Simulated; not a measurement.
Runs of the program on AgAu. Symmetry: P-6m2, No. 187, hexagonal system. Conventional cell: a = 2.935 Å, b = 2.935 Å, c = 4.697 Å, α = 90.00°, β = 90.00°, γ = 120.00°. Around Au (site symmetry -6m2) lie 6 Ag at 2.90 Å and 6 Au at 2.94 Å. Around Ag (site symmetry -6m2) lie 6 Au at 2.90 Å and 6 Ag at 2.94 Å. The cell comes from a database or a generator and needn't be the stable form of this composition.

| task | level | potentials or basis | spin | k mesh | cutoff (eV) | pressure (GPa) | V0 of scaled cells (Å³/atom) | B0 (GPa) |
| --- | --- | --- | --- | --- | --- | --- | --- | --- |
| band structure | LDA | all-electron LAPW, scalar-relativistic | off | 10 × 10 × 6 | 242 | -9.3 | - | - |
| equation of state | PBEsol | all-electron LAPW, scalar-relativistic | off | 10 × 10 × 6 | - | - | 16.86 | (b) |
| band structure | PBEsol | all-electron LAPW, scalar-relativistic | off | 10 × 10 × 6 | 242 | -4.9 | - | - |
| equation of state | r2SCAN | all-electron LAPW, scalar-relativistic | off | 10 × 10 × 6 | - | - | 17.48 | 125 |
| band structure | PBEsol | all-electron LAPW, relativistic spinors | SOC, no magnetisation | 8 × 8 × 4 | 242 | (a) | - | - |

Alike in all rows: cell as given; smearing fermi-dirac 0.05 eV; basis error allowed 0.001 eV/atom.

Question: Fill in the values left out.

Answer: (a) -5.7; (b) 141.

Caveats: the cell was scaled at fixed shape and fractional positions, which overstates the stiffness of a crystal with free parameters, most of all of layers and chains (some runs); the k mesh is thin for a metal, which can move the energy by tens of meV per atom (some runs).

Not every run made on this cell is shown here.

Wall time of the runs with 2 atoms in the input: PBEsol band structure, 58 s; LDA band structure, 64 s; PBEsol equation of state, 4.9 min; r2SCAN equation of state, 6.3 min; PBEsol band structure with spin-orbit coupling, 8.5 min. They ran on one thread of Intel Xeon at 2.5 GHz (Skylake/Cascade Lake) or Intel Xeon at 2.7 GHz. Each time covers all that its run computed. The hosts were shared, so the times are rough. The program was a development build.
